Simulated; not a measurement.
Bi2Te2Se: equation of state with BPBE

The system is Bi2Te2Se.

```
Bi Te Se
1.0
     2.16097    1.24764   10.58557
    -2.16097    1.24764   10.58557
     0.00000   -2.49527   10.58557
Bi Te Se
2 2 1
Cartesian
  0.0000 0.0000 12.4398
  0.0000 0.0000 19.3169
  0.0000 0.0000 24.7831
  0.0000 0.0000 6.9736
  0.0000 0.0000 0.0000
```

The cell is a database's computed one.

```json
{"Program": "unnamed code", "Task": "equation of state", "Functional": "BPBE", "Potentials or basis": "built-in PAW", "Cutoff": "420 eV", "Density cutoff": "1680 eV", "k mesh": "7 × 7 × 7", "Occupations": "fermi-dirac, width 0.05 eV", "Spin": "no spin polarisation"}
```

* Equilibrium volume: 34.78 Å³/atom
* Bulk modulus at fixed shape and positions: 47 GPa
* Pressure derivative of the bulk modulus: 4.5

Energy against volume, from the lowest point:
```tsv
volume (Å³/atom)	energy (meV/atom)
32.193	32.40
32.878	16.81
33.563	6.57
34.248	1.13
34.933	0.00
35.618	2.73
36.303	8.92
```

All runs of the series together: 55 s on 2 threads of AMD EPYC 7B13 (Zen 3), on a shared host.

Caveat: the potentials were made for another functional, which shifts forces and pressure; the cell was scaled at fixed shape and fractional positions, which overstates the stiffness of a crystal with free parameters, most of all of layers and chains.
